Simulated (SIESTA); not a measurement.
**TiRh under changes of volume**

One of the cells (15.254 Å³/atom); the others are scaled copies at fixed shape and fractional positions:

```xyz
2
Lattice="3.0078 0.0000 0.0000 0.0000 3.0078 0.0000 0.0000 0.0000 3.3722" Properties=species:S:1:pos:R:3 pbc="T T T"
Rh    0.0000    0.0000    0.0000
Ti    1.5039    1.5039    1.6861
```

- Program: SIESTA 5.4.2
- Functional: PBEsol
- Potentials or basis: PseudoDojo 0.4 standard (PBEsol files)
- Basis: DZP (energy shift 0.003 Ry; two zetas on semicore shells)
- Grid cutoff: 800 Ry
- Energy shift: 0.003 Ry
- k mesh: 9 × 9 × 8
- Occupations: fermi-dirac, width 0.05 eV
- Spin: no spin polarisation

| volume (Å³/atom) | energy over the lowest point (meV/atom) | pressure (GPa) |
| --- | --- | --- |
| 14.057 | 9.33 | 7.5 |
| 14.356 | ? | ? |
| 14.656 | 0.00 | -2.0 |
| 15.254 | 21.80 | -9.4 |
| 15.553 | 42.42 | -12.5 |
| 15.852 | 68.48 | -15.3 |

Question: What does the run at 14.356 Å³/atom give?

Answer: Energy over the lowest point 0.30 meV/atom; pressure 2.5 GPa.

Worked out: A Birch-Murnaghan fit of order 3 (a polynomial in V^(-2/3)) to the other rows has its minimum at 14.52 Å³/atom with B0 = V·E''(V) = 212 GPa and B' = 4.5 at fixed shape and positions, which overstates the stiffness. It gives 0.31 meV/atom at 14.356 Å³/atom, against the run's 0.30, and -dE/dV = 2.4 GPa, against 2.5.

Energies are extrapolated to zero smearing.

Caveats: the basis of atomic orbitals isn't converged, which shifts pressures, moduli and gaps.

Run times: 6 timed runs behind this (PBEsol single point; inputs of 2 atoms) took 75 to 88 s of wall time each (median 80 s), on one thread of Intel Xeon Platinum 8488C (Sapphire Rapids). Launch command of the longest: `siesta TiRh.fdf > TiRh.out 2>&1`. The hosts were shared with other jobs, which can slow a run.
